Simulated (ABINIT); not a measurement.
The system is LuTe.

```
Lu Te
1.0
     0.00000    2.98050    2.98050
     2.98050    0.00000    2.98050
     2.98050    2.98050    0.00000
Lu Te
1 1
Direct
  0.00000 0.00000 0.00000
  0.50000 0.50000 0.50000
```

| Property | Result |
| --- | --- |
| Program | ABINIT 10.8.3 (patched build) |
| Task | single point |
| Functional | PBE |
| Potentials or basis | JTH PAW PBE v2.0 |
| Cutoff | 626 eV |
| k mesh | 8 × 8 × 8 |
| Occupations | fermi-dirac, width 0.05 eV |
| Spin | no spin polarisation |

On this cell: pressure 3.2 GPa; largest force zero by symmetry; band gap on the k mesh none (metal or under the smearing width).

The same run follows on a disturbed copy (atoms moved at random, drawn with an rms of 0.05 Å):

```
Lu Te
1.0
     0.00000    2.98050    2.98050
     2.98050    0.00000    2.98050
     2.98050    2.98050    0.00000
Lu Te
1 1
Direct
  0.99292 0.99845 0.01098
  0.49355 0.50830 0.50831
```

Problem. What does the disturbed cell give?

Solution. The energy (extrapolated to zero smearing) moves by +2.4 meV/atom; pressure 3.3 GPa; largest force 0.250 eV/Å; band gap on the k mesh none (metal or under the smearing width).

Forces in eV/Å, atoms in the order of the input:
```
Lu   0.140 -0.037  0.203
Te  -0.140  0.037 -0.203
```

Stress tensor (GPa, compression positive):
```
 3.25  0.01 -0.03
 0.01  3.19  0.00
-0.03  0.00  3.31
```

Run times: of two timed runs behind this (PBE single point; inputs of 2 atoms), the shorter took 92 s of wall time and the longer 9.5 min, on one thread of Arm Neoverse V1. Launch command: `abinit run.abi > log 2>&1`. The hosts were shared, so the times are rough.
